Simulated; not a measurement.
Runs of the program on TaSe2. It takes space group R3m (No. 160, trigonal). Conventional cell: a = 3.472 Å, b = 3.472 Å, c = 20.218 Å, α = 90.00°, β = 90.00°, γ = 120.00°. Ta (site symmetry 3m) is surrounded by 6 Se at 2.60 to 2.61 Å. Around Se (site symmetry 3m) lie 3 Ta at 2.61 Å. Se (site symmetry 3m) is surrounded by 3 Ta at 2.60 Å. Measurements of this composition are mostly on another form, of space group No. 194.

| task | level | cutoff (eV) | points for each segment of the path | gap on the mesh (eV) | pressure (GPa) | largest force (eV/Å) |
| --- | --- | --- | --- | --- | --- | --- |
| single point | r2SCAN50 | 500 | - | none | -4.6 | 0.75 |
| single point | HF | 420 | - | none | 3.6 | (b) |
| band structure | HSE03 | 420 | 4 | none | -1.6 | (a) |
| single point | PBE0 | 420 | - | none | -1.9 | 0.33 |
| single point | r2SCANh | 500 | - | none | -1.6 | 0.33 |
| single point | B3LYP | 420 | - | none | 2.6 | 0.03 |
| single point | PBEsol0 | 420 | - | none | -4.6 | 0.54 |
| band structure | HSEsol | 420 | 4 | none | -4.4 | (c) |

Alike in all rows: potentials or basis built-in PAW; no spin polarisation; cell as given; k mesh 5 × 5 × 5; smearing fermi-dirac 0.05 eV; the mesh is coarse, so values aren't converged.

Fill in the values left out.

(a) 0.31; (b) 0.36; (c) 0.53.

Caveats: all runs use coarse meshes; the PAW data sets come from PBE, with cores solved anew for the run's functional, which leaves a small shift of forces and pressure; the thresholds are loose for stress; spin-orbit coupling is left out, which moves the levels of the heavy elements (some runs).

A k mesh can miss the band edges, and the runs leave out spin-orbit coupling on Se, Ta.

A gap of «none» marks a metal or a gap under the smearing width.

Run times: 8 timed runs behind this (inputs of 3 atoms) needed 39 s to 3.3 min of wall time each (median 74 s), on 2 threads of AMD EPYC 7R13 (Zen 3) or Intel Xeon Platinum 8259CL (Skylake/Cascade Lake), plus one NVIDIA H100 GPU for 6 of the runs. Among them: r2SCANh single point, 39 s on one NVIDIA H100 GPU, with 2 threads; r2SCAN50 single point, 3.3 min on 2 threads. The times give a sense of scale, and aren't a controlled comparison. The hosts were shared, and the program was a development build.
